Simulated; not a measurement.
**Na₂Zn₂O₃ — O-17 NMR of the central transition**

Cell: a Materials Project structure (computed, not necessarily an observed phase), atoms as given.

Space group P4_32_12 (No. 96); a = 6.1572, c = 9.3432 Å.

| site | Wyckoff | site symmetry | x | y | z |
| --- | --- | --- | --- | --- | --- |
| Na | 8b | 1 | 0.7467 | 0.5337 | 0.6469 |
| Zn | 8b | 1 | 0.2553 | 0.4569 | 0.6143 |
| O17 | 4a | ..2 | 0.3207 | 0.6793 | 0.7500 |
| O18 | 8b | 1 | 0.2430 | 0.5134 | 0.4053 |

One atom of each set is listed.

Level of theory: DFT, PBE, plane waves and PAW, scalar-relativistic, 420 eV cutoff, Γ-centred 4×4×3 k-points, Fermi–Dirac smearing 0.02 eV.

O-17 has I = 5/2 and Q = -25.58 mb (Pyykkö 2018); at 16.4 T its Larmor frequency is ν₀ = 94.7 MHz. Only the quadrupole interaction is simulated: positions count from each site's isotropic chemical shift, and J coupling is left out, as are shift anisotropy and dipolar coupling, which fast spinning averages.

Simulated pattern of one O site (fast magic-angle spinning, Gaussian broadening 0.1 kHz):

offset (kHz), height and a bar:
```
   -3.863          0 
   -3.698          5 #
   -3.532          8 ##
   -3.366          8 ##
   -3.200          9 ###
   -3.035          9 ###
   -2.869          9 ###
   -2.703         19 ######
   -2.538         39 ############
   -2.372         47 ##############
   -2.206         69 #####################
   -2.041         93 ############################
   -1.875         68 #####################
   -1.709         62 ###################
   -1.544         60 ##################
   -1.378         62 ##################
   -1.212         66 ####################
   -1.047         80 ########################
   -0.881        100 ##############################
   -0.715         72 ######################
   -0.550         60 ##################
   -0.384         53 ################
   -0.218         18 #####
   -0.053          0
```

Problem. Which |C_Q| and η does the pattern imply?

Solution. The pattern spans 3.47 kHz before broadening and its centre of gravity is at -1.51 kHz, which fixes P_Q; the places of the horns and steps fix η. That gives P_Q = 4.88 MHz, |C_Q| = 4.80 MHz and η = 0.32, the values that the calculation gives site O17 (2 Zn at 1.91 Å, 2 Na at 2.28 Å; also 2 Na at 2.93 Å). The other sites have |C_Q| = 3.90 MHz. The sign of C_Q can't be read from the pattern.

The run took 2.2 min of wall time (2.2 min of CPU time) and 0.85 GiB at its peak, on 1 thread of Arm Neoverse V1 (aarch64; 8 cores open to the job, memory cap 2.5 GiB, no GPU), a shared host with a load of 0.3 a core.
